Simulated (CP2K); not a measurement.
# CdTe (P6_3mc) in CP2K: reference runs

Reference runs on CdTe: the cell as given and a disturbed copy.

All numbers are computed with CP2K 2026.2; they aren't measurements. Logs are shortened: lines on timing, memory, paths and dates and some standing lists are left out, and cuts for length are marked.

## (1) The structure

It takes space group P6_3mc (No. 186, hexagonal). Conventional cell: a = 4.633 Å, b = 4.633 Å, c = 7.602 Å, α = 90.00°, β = 90.00°, γ = 120.00°. Te (site symmetry 3m) has 4 Cd at 2.84 to 2.85 Å as nearest neighbours. Cd (site symmetry 3m) has 4 Te at 2.84 to 2.85 Å as nearest neighbours.

Measurements of this composition are mostly on another form, of space group No. 216.

## (2) Single point, PBE

The input, cdte_scf.inp:

```
&GLOBAL
  PROJECT cdte_scf
  RUN_TYPE ENERGY_FORCE
  PRINT_LEVEL LOW
&END GLOBAL
&FORCE_EVAL
  METHOD QS
  STRESS_TENSOR ANALYTICAL
  &DFT
    BASIS_SET_FILE_NAME BASIS_MOLOPT_UZH
    POTENTIAL_FILE_NAME POTENTIAL_UZH
    &MGRID
      CUTOFF 450
      REL_CUTOFF 60
      NGRIDS 4
    &END MGRID
    &QS
      METHOD GPW
      EPS_DEFAULT 1.0E-10
    &END QS
    &KPOINTS
      SCHEME MONKHORST-PACK 7 7 4
      GAMMA_CENTERED T
      SYMMETRY T
      SYMMETRY_BACKEND SPGLIB
    &END KPOINTS
    &SCF
      SCF_GUESS ATOMIC
      EPS_SCF 1.0E-6
      MAX_SCF 100
      ADDED_MOS 14
      CHOLESKY OFF
      EPS_EIGVAL 1.0E-7
      &DIAGONALIZATION ON
        ALGORITHM STANDARD
      &END DIAGONALIZATION
      &MIXING ON
        METHOD BROYDEN_MIXING
        ALPHA 0.4
        BETA 1.5
        NBUFFER 8
      &END MIXING
      &SMEAR ON
        METHOD FERMI_DIRAC
        ELECTRONIC_TEMPERATURE [K] 580.226
      &END SMEAR
    &END SCF
    &XC
      &XC_FUNCTIONAL
        &GGA_X_PBE
        &END GGA_X_PBE
        &GGA_C_PBE
        &END GGA_C_PBE
      &END XC_FUNCTIONAL
    &END XC
    &PRINT
      &KPOINTS ON
      &END KPOINTS
      &MULLIKEN ON
      &END MULLIKEN
      &MO ON
        ENERGIES T
        OCCUPATION_NUMBERS T
        &EACH
          QS_SCF 0
        &END EACH
        ADD_LAST NUMERIC
      &END MO
      &LOWDIN ON
      &END LOWDIN
      &HIRSHFELD ON
        SHAPE_FUNCTION DENSITY
      &END HIRSHFELD
    &END PRINT
  &END DFT
  &SUBSYS
    &CELL
      A 4.6332671542 0.0000000000 0.0000000000
      B -2.3166335771 4.0125270580 0.0000000000
      C 0.0000000000 0.0000000000 7.6024321800
      PERIODIC XYZ
    &END CELL
    &COORD
      Te  2.3166335773 1.3375090192 6.6493566148
      Te  -0.0000000002 2.6750180388 2.8481405248
      Cd  2.3166335773 1.3375090192 3.8039876327
      Cd  -0.0000000002 2.6750180388 0.0027715427
    &END COORD
    &KIND Te
      BASIS_SET TZVP-MOLOPT-PBE-GTH-q6
      POTENTIAL GTH-PBE-q6
    &END KIND
    &KIND Cd
      BASIS_SET TZVP-MOLOPT-PBE-GTH-q12
      POTENTIAL GTH-PBE-q12
    &END KIND
    &PRINT
      &ATOMIC_COORDINATES ON
      &END ATOMIC_COORDINATES
      &CELL ON
      &END CELL
      &SYMMETRY ON
      &END SYMMETRY
    &END PRINT
  &END SUBSYS
  &PRINT
    &FORCES ON
    &END FORCES
    &STRESS_TENSOR ON
    &END STRESS_TENSOR
  &END PRINT
&END FORCE_EVAL
```

Potentials or basis: POTENTIAL_UZH Te GTH-PBE-q6, Cd GTH-PBE-q12; TZVP-MOLOPT-PBE-GTH basis.

Run with:

```
OMP_NUM_THREADS=1 cp2k.psmp -i cdte_scf.inp -o cdte_scf.out
```

cdte_scf.out:

```text

 CP2K| version string:                                       CP2K version 2026.2
 CP2K| Input file name                                              cdte_scf.inp

 GLOBAL| Force Environment number                                              1
 GLOBAL| Basis set file name                                    BASIS_MOLOPT_UZH
 GLOBAL| Potential file name                                       POTENTIAL_UZH
 GLOBAL| MM Potential file name                                     MM_POTENTIAL
 GLOBAL| Coordinate file name                                      __STD_INPUT__
 GLOBAL| Method name                                                        CP2K
 GLOBAL| Project name                                                   cdte_scf
 GLOBAL| Run type                                                   ENERGY_FORCE
 GLOBAL| FFT library                                                       FFTW3
[... 8 lines left out ...]
 GLOBAL| CPU model name                                                  UNKNOWN

 CELL| Volume [angstrom^3]:                                           141.337652
 CELL| Vector a [angstrom]:       4.633     0.000     0.000   |a| =     4.633267
 CELL| Vector b [angstrom]:      -2.317     4.013     0.000   |b| =     4.633267
 CELL| Vector c [angstrom]:       0.000     0.000     7.602   |c| =     7.602432
 CELL| Angle (b,c), alpha [degree]:                                    90.000000
 CELL| Angle (a,c), beta  [degree]:                                    90.000000
 CELL| Angle (a,b), gamma [degree]:                                   120.000000
 CELL| Numerically orthorhombic:                                              NO
 CELL| Periodicity                                                           XYZ

 CELL_REF| Volume [angstrom^3]:                                       141.337652
 CELL_REF| Vector a [angstrom     4.633     0.000     0.000   |a| =     4.633267
 CELL_REF| Vector b [angstrom    -2.317     4.013     0.000   |b| =     4.633267
 CELL_REF| Vector c [angstrom     0.000     0.000     7.602   |c| =     7.602432
 CELL_REF| Angle (b,c), alpha [degree]:                                90.000000
 CELL_REF| Angle (a,c), beta  [degree]:                                90.000000
 CELL_REF| Angle (a,b), gamma [degree]:                               120.000000
 CELL_REF| Numerically orthorhombic:                                          NO
 CELL_REF| Periodicity                                                       XYZ
[... 10 lines left out ...]

  Total number of            - Atomic kinds:                                   2
                             - Atoms:                                          4
                             - Shell sets:                                     4
                             - Shells:                                        34
                             - Primitive Cartesian functions:                 18
                             - Cartesian basis functions:                    116
                             - Spherical basis functions:                    102

  Maximum angular momentum of- Orbital basis functions:                        3
                             - Local part of the GTH pseudopotential:          0
                             - Non-local part of the GTH pseudopotential:      4

 MODULE QUICKSTEP: ATOMIC COORDINATES IN ANGSTROM

   Atom Kind Element         X             Y             Z       Z(eff)     Mass
      1    1 Te   52      2.316634      1.337509      6.649357   6.0000 127.6000
      2    1 Te   52     -0.000000      2.675018      2.848141   6.0000 127.6000
      3    2 Cd   48      2.316634      1.337509      3.803988  12.0000 112.4110
      4    2 Cd   48     -0.000000      2.675018      0.002772  12.0000 112.4110

 Crystal Symmetry Information
       International Symbol:                                              P6_3mc
       Point Group Symbol:                                                   6mm
       Schoenflies Symbol:                                                 C6v^4
       Number of Symmetry Operations:                                         12

 SCF PARAMETERS         Density guess:                                    ATOMIC
                        --------------------------------------------------------
                        max_scf:                                             100
[... 7 lines left out ...]
                        --------------------------------------------------------
                        level_shift [a.u.]:                             0.000000
                        added MOs                                        14    0
                        --------------------------------------------------------
                        Mixing method:                            BROYDEN_MIXING
[... 11 lines left out ...]
 *******************************************************************************
[... 51 lines left out ...]
     3 Broy./Diag. 0.40E+00    1.7     0.09974955      -108.5920457569  1.78E-01
     4 Broy./Diag. 0.40E+00    1.7     0.00411997      -108.4725440406  1.20E-01
     5 Broy./Diag. 0.40E+00    1.7     0.00200603      -108.5437789641 -7.12E-02
     6 Broy./Diag. 0.40E+00    1.7     0.00178356      -108.5524270136 -8.65E-03
     7 Broy./Diag. 0.40E+00    1.7     0.00069905      -108.5401382015  1.23E-02
     8 Broy./Diag. 0.40E+00    1.7     0.00160902      -108.5329283610  7.21E-03
     9 Broy./Diag. 0.40E+00    1.7     0.00008008      -108.5319850607  9.43E-04
    10 Broy./Diag. 0.40E+00    1.7     0.00011336      -108.5324027629 -4.18E-04
    11 Broy./Diag. 0.40E+00    1.7     0.00002842      -108.5324157129 -1.29E-05
    12 Broy./Diag. 0.40E+00    1.7     0.00001217      -108.5323719682  4.37E-05
    13 Broy./Diag. 0.40E+00    1.7     0.00000615      -108.5323388027  3.32E-05
    14 Broy./Diag. 0.40E+00    1.7     0.00000190      -108.5323386823  1.20E-07
    15 Broy./Diag. 0.40E+00    1.7     0.00000305      -108.5323247654  1.39E-05
    16 Broy./Diag. 0.40E+00    1.7     0.00000040      -108.5323140201  1.07E-05

  *** SCF run converged in    16 steps ***

  Electronic density on regular grids:        -35.9999999967        0.0000000033
  Core density on regular grids:               35.9999999938       -0.0000000062
  Total charge density on r-space grids:       -0.0000000029
  Total charge density g-space grids:          -0.0000000029

  Overlap energy of the core charge distribution:               0.00000000159515
  Self energy of the core charge distribution:               -183.03824889549776
  Core Hamiltonian energy:                                     55.32428198244001
  Hartree energy:                                              36.06332066645385
  Exchange-correlation energy:                                -16.88166726437393
  Electronic entropic energy:                                  -0.00000051072755
  Fermi energy:                                                 0.11567582002518

  Total energy:                                              -108.53231402010717
  Total energy (extrapolated to T->0):                       -108.53231376474339

 MO| EIGENVALUES AND OCCUPATION NUMBERS FOR K POINT 1
 MO|
 MO|  Index      Eigenvalue [a.u.]        Eigenvalue [eV]             Occupation
 MO|      1              -0.287454              -7.822030               2.000000
 MO|      2              -0.285175              -7.759993               2.000000
 MO|      3              -0.198025              -5.388540               2.000000
 MO|      4              -0.197801              -5.382435               2.000000
 MO|      5              -0.196179              -5.338300               2.000000
 MO|      6              -0.195839              -5.329043               2.000000
[... 176 lines left out ...]
 MO|     31               0.519132              14.126289               0.000000
 MO|     32               0.540207              14.699771               0.000000
 MO| Sum:                                                              36.000000
 MO| E(Fermi):            0.115676 a.u.          3.147699 eV
 MO| Band gap:            0.187215 a.u.          5.094369 eV

 MO| EIGENVALUES AND OCCUPATION NUMBERS FOR K POINT 6
 MO|
 MO|  Index      Eigenvalue [a.u.]        Eigenvalue [eV]             Occupation
 MO|      1              -0.285855              -7.778514               2.000000
 MO|      2              -0.285855              -7.778513               2.000000
 MO|      3              -0.197126              -5.364058               2.000000
 MO|      4              -0.197126              -5.364058               2.000000
 MO|      5              -0.196821              -5.355782               2.000000
 MO|      6              -0.196821              -5.355782               2.000000
[... 328 lines left out ...]
 MO|     31               0.528339              14.376842               0.000000
 MO|     32               0.564585              15.363136               0.000000
 MO| Sum:                                                              36.000000
 MO| E(Fermi):            0.115676 a.u.          3.147699 eV

 [... the levels of further k-points ...]

 !-----------------------------------------------------------------------------!
                     Mulliken Population Analysis

 #  Atom  Element  Kind  Atomic population                           Net charge
       1     Te       1          6.658681                             -0.658681
       2     Te       1          6.658680                             -0.658680
       3     Cd       2         11.341320                              0.658680
       4     Cd       2         11.341319                              0.658681
 # Total charge                             36.000000                 -0.000000

 !-----------------------------------------------------------------------------!

 !-----------------------------------------------------------------------------!
                           Hirshfeld Charges

  #Atom  Element  Kind  Ref Charge     Population                    Net charge
      1       Te     1       6.000          6.211                        -0.211
      2       Te     1       6.000          6.211                        -0.211
      3       Cd     2      12.000         11.789                         0.211
      4       Cd     2      12.000         11.789                         0.211

  Total Charge                                                           -0.000
 !-----------------------------------------------------------------------------!

 LOWDIN POPULATION ANALYSIS

 #  Atom  Element  Kind  Atomic population                           Net charge
       1     Te       1          4.506512                              1.493488
       2     Te       1          4.507562                              1.492438
       3     Cd       2         13.491438                             -1.491438
       4     Cd       2         13.494487                             -1.494487
 # Total charge                             36.000000                 -0.000000

 ENERGY| Total FORCE_EVAL ( QS ) energy [hartree]           -108.532311401273020

 FORCES| Atomic forces [hartree/bohr]
 FORCES|   Atom     x               y               z               |f|
 FORCES|      1 -1.39849978E-11 -1.01792528E-08 -1.25773041E-05   1.25773082E-05
 FORCES|      2  5.12746652E-11  9.94268279E-09 -1.25809451E-05   1.25809490E-05
 FORCES|      3 -5.19244363E-09  4.49759797E-09  2.43225329E-05   2.43225338E-05
 FORCES|      4  5.15453663E-09 -4.26091757E-09  2.43206452E-05   2.43206461E-05
 FORCES| Sum    -6.17334440E-13  1.10371599E-13  2.34849289E-05
 FORCES| Total atomic force                                       2.34849289E-05

 STRESS| Analytical stress tensor [bar]
 STRESS|                        x                   y                   z
 STRESS|      x        1.39740296858E+04   9.90465904783E-02   2.94659704631E-05
 STRESS|      y        9.90465904783E-02   1.39741486316E+04  -4.90087227296E-04
 STRESS|      z        2.94659704631E-05  -4.90087227296E-04   1.39019480924E+04
 STRESS| 1/3 Trace                                             1.39500421366E+04
 STRESS| Determinant                                           2.71470524651E+12

 STRESS| Eigenvectors and eigenvalues of the analytical stress tensor [bar]
 STRESS|                        1                   2                   3
 STRESS| Eigenvalues   1.39019480924E+04   1.39739736284E+04   1.39742046890E+04
 STRESS|      x          -0.000000418114      0.870282130322      0.492553564237
 STRESS|      y           0.000006788435     -0.492553564223      0.870282130303
 STRESS|      z           0.999999999977      0.000003707545     -0.000005701910
```

It took 32 s on 1 thread of Arm Neoverse V1, shared host; peak memory 0.44 GiB.

What came out:

- Free energy: -2953.3144 eV
- Pressure: 1.4 GPa
- Band gap on the k mesh: 0.70 eV, direct
- Mulliken charges: Te -0.66; Cd +0.66 e
- Hirshfeld charges: Te -0.21; Cd +0.21 e

Caveat: Mulliken charges move with the basis; spin-orbit coupling is left out, which moves the levels of the heavy elements; the basis of atomic orbitals isn't converged, which shifts pressures, moduli and gaps.

## (3) Single point, PBE (atoms moved at random, drawn with an rms of 0.05 Å)

cdte_scf.inp: that of step 2 with these lines changed.

```diff
@@ -73,2 +73,11 @@
       &END HIRSHFELD
+      &E_DENSITY_CUBE ON
+        STRIDE 1
+      &END E_DENSITY_CUBE
+      &V_HARTREE_CUBE ON
+        STRIDE 1
+      &END V_HARTREE_CUBE
+      &ELF_CUBE ON
+        STRIDE 1
+      &END ELF_CUBE
     &END PRINT
@@ -83,6 +92,6 @@
     &COORD
-      Te  2.3166335773 1.3375090192 6.6493566148
-      Te  -0.0000000002 2.6750180388 2.8481405248
-      Cd  2.3166335773 1.3375090192 3.8039876327
-      Cd  -0.0000000002 2.6750180388 0.0027715427
+      Te  2.2879698699 1.3386632896 6.6238699171
+      Te  0.0017328419 2.6707139346 2.8528050731
+      Cd  2.3658458242 1.2988028458 3.8247000030
+      Cd  -0.0180048762 2.7070754548 -0.0088264238
     &END COORD
@@ -101,4 +110,2 @@
       &END CELL
-      &SYMMETRY ON
-      &END SYMMETRY
     &END PRINT
```

Potentials or basis: POTENTIAL_UZH Te GTH-PBE-q6, Cd GTH-PBE-q12; TZVP-MOLOPT-PBE-GTH basis.

Run with:

```
OMP_NUM_THREADS=1 cp2k.psmp -i cdte_scf.inp -o cdte_scf.out
```

cdte_scf.out:

```text

 CP2K| version string:                                       CP2K version 2026.2
 CP2K| Input file name                                              cdte_scf.inp

 GLOBAL| Force Environment number                                              1
 GLOBAL| Basis set file name                                    BASIS_MOLOPT_UZH
 GLOBAL| Potential file name                                       POTENTIAL_UZH
 GLOBAL| MM Potential file name                                     MM_POTENTIAL
 GLOBAL| Coordinate file name                                      __STD_INPUT__
 GLOBAL| Method name                                                        CP2K
 GLOBAL| Project name                                                   cdte_scf
 GLOBAL| Run type                                                   ENERGY_FORCE
 GLOBAL| FFT library                                                       FFTW3
[... 8 lines left out ...]
 GLOBAL| CPU model name                                                  UNKNOWN

 CELL| Volume [angstrom^3]:                                           141.337652
 CELL| Vector a [angstrom]:       4.633     0.000     0.000   |a| =     4.633267
 CELL| Vector b [angstrom]:      -2.317     4.013     0.000   |b| =     4.633267
 CELL| Vector c [angstrom]:       0.000     0.000     7.602   |c| =     7.602432
[... 749 lines left out ...]

 ELF is written in Cube    file format to the file:

 cdte_scf-ELF_S1-1_0.cube

 ENERGY| Total FORCE_EVAL ( QS ) energy [hartree]           -108.531781125568870

 FORCES| Atomic forces [hartree/bohr]
 FORCES|   Atom     x               y               z               |f|
 FORCES|      1  1.06930547E-03  2.62367348E-03  4.40516060E-03   5.23760600E-03
 FORCES|      2  3.41075372E-03 -2.66165169E-03 -1.94348854E-03   4.74286605E-03
 FORCES|      3 -3.42307475E-03  2.55041978E-03 -3.80706722E-03   5.71977645E-03
 FORCES|      4 -1.05437584E-03 -2.49407397E-03  1.35778182E-03   3.02913929E-03
 FORCES| Sum     2.60859667E-06  1.83676026E-05  1.23866604E-05
 FORCES| Total atomic force                                       2.23070158E-05

 STRESS| Analytical stress tensor [bar]
 STRESS|                        x                   y                   z
 STRESS|      x        9.87600914800E+03   1.38064422028E+03  -2.30538741548E+03
 STRESS|      y        1.38064422028E+03   1.66179451955E+04   1.39577121768E+02
 STRESS|      z       -2.30538741548E+03   1.39577121768E+02   1.66318223477E+04
 STRESS| 1/3 Trace                                             1.43752588971E+04
 STRESS| Determinant                                           2.60849230934E+12

 STRESS| Eigenvectors and eigenvalues of the analytical stress tensor [bar]
 STRESS|                        1                   2                   3
 STRESS| Eigenvalues   8.92349218201E+03   1.67383261758E+04   1.74639583333E+04
 STRESS|      x           0.942534002302      0.034272282264     -0.332347807536
 STRESS|      y          -0.174293105083      0.899086977003     -0.401577540836
 STRESS|      z           0.285046606761      0.436426418142      0.853393469346
```

Run time: 54 s. Hardware: 1 thread of Arm Neoverse V1, shared host; peak memory 0.5 GiB.

What came out:

| Item | Value |
| --- | --- |
| Free energy | -2953.3000 eV |
| Pressure | 1.4 GPa |
| Largest force | 0.294 eV/Å |
| Band gap on the k mesh | 0.66 eV, direct |
| Mulliken charges | Te -0.66; Cd +0.66 e |
| Hirshfeld charges | Te -0.21; Cd +0.21 e |

Forces in eV/Å, atoms in the order of the input:
```
Te   0.055  0.135  0.227
Te   0.175 -0.137 -0.100
Cd  -0.176  0.131 -0.196
Cd  -0.054 -0.128  0.070
```

Levels at points of the mesh, in eV from the valence-band top:
```csv
k point,band 16,band 17,band 18,band 19,band 20,band 21
"(0.00, 0.00, 0.00)",-0.12,-0.06,0.00,0.66,1.64,4.61
"(0.00, 0.00, 0.50)",-0.47,-0.42,-0.34,1.97,2.02,5.02
```

Caveat: Mulliken charges move with the basis; spin-orbit coupling is left out, which moves the levels of the heavy elements; the basis of atomic orbitals isn't converged, which shifts pressures, moduli and gaps.
